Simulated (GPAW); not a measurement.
Runs of GPAW 26.7.0 on Sb. Symmetry: R-3m, No. 166, trigonal system. Conventional cell: a = 4.308 Å, b = 4.308 Å, c = 11.274 Å, α = 90.00°, β = 90.00°, γ = 120.00°. Sb (site symmetry 3m) is surrounded by 3 Sb at 2.91 Å. 

```tsv
task	level	potentials or basis	spin	cell	k mesh	smearing	band path	band points	spin axis theta (degrees)	spin axis phi (degrees)	optimizer	gap on the mesh (eV)	pressure (GPa)	relaxed volume (Å³/atom)	largest force (eV/Å)
band structure	C09-vdW	GPAW PAW data sets (gpaw-data 1.2.1), pw	SOC, no magnetisation	as given	5 × 5 × 5	fermi-dirac 0.05 eV	GLB1,BZGX,QFP1Z,LP	80	90	45	-	0.27	-	-	(a)
band structure	r2SCAN	GPAW PAW data sets (gpaw-data 1.2.1), pw	SOC, no magnetisation	as given	5 × 5 × 5	fermi-dirac 0.05 eV	GLB1,BZGX,QFP1Z,LP	60	90	0	-	(b)	1.4	-	0.14
single point	LDA	the program's PAW data sets (release 1.2.1) made for this functional, pw	off	as given	8 × 8 × 8	gaussian 0.05 eV	-	-	-	-	-	none	-1.5	-	0.02
band structure	M06-L	GPAW PAW data sets (gpaw-data 1.2.1), pw	SOC, no magnetisation	as given	5 × 5 × 5	fermi-dirac 0.05 eV	GLB1,BZGX,QFP1Z,LP	80	0	0	-	0.31	4.2	-	(c)
band structure	mBEEF	GPAW PAW data sets (gpaw-data 1.2.1), pw	SOC, no magnetisation	as given	5 × 5 × 5	fermi-dirac 0.05 eV	GLB1,BZGX,QFP1Z,LP	60	90	45	-	0.27	-0.2	-	0.01
relaxation of cell and atoms	r2SCAN+D4	GPAW PAW data sets (gpaw-data 1.2.1), pw	off	relaxed	5 × 5 × 5	fermi-dirac 0.05 eV	-	-	-	-	LBFGS	0.41	0.0	30.78	-
single point	PBEsol	PAW data sets generated in the run's folder for this functional, pw	off	as given	8 × 8 × 8	gaussian 0.1 eV	-	-	-	-	-	none	-0.3	-	0.08
relaxation of cell and atoms	r2SCAN+D3(BJ)	GPAW PAW data sets (gpaw-data 1.2.1), pw	off	relaxed	5 × 5 × 5	fermi-dirac 0.05 eV	-	-	-	-	LBFGS	0.42	0.0	30.53	-
```

Alike in all rows: cutoff (eV) 600.

**Question.** Fill in the values left out.

**Answer.** (a) 0.07; (b) 0.24; (c) 0.48.

Caveats: the PAW data sets were made with another functional, which shifts forces and pressure a little (some runs); spin-orbit coupling was added after a scalar SCF, so levels and gaps hold it while energy, forces, pressure and moments don't (some runs); this program's spin-orbit splittings come out too wide for heavy elements (some runs); the mesh misses the band edges, which the band path finds closer together (some runs); the real-space grid changes only in steps as the cell moves (some runs); spin-orbit coupling is left out, which moves the levels of the heavy elements (some runs); an odd mesh through Γ misses points on the zone boundary, where band edges often lie (some runs).

A k mesh can miss the band edges, and rows without SOC leave out spin-orbit coupling on Sb.

A gap of «none» marks a metal or a gap under the smearing width.

Runs at the PBE level aren't shown here.

Run times: 8 timed runs behind this (inputs of 2 atoms) took 48 s to 11 min of wall time each (median 4.5 min), on one thread of Arm Neoverse V1 or Arm Neoverse V2. Among them: LDA single point, 48 s; PBEsol single point, 51 s; r2SCAN band structure, 3.9 min; mBEEF band structure, 5.1 min; M06-L band structure, 7.7 min; r2SCAN+D4 cell relaxation, 11 min. Each time covers all that its run computed. The hosts were shared with other jobs, which can slow a run.
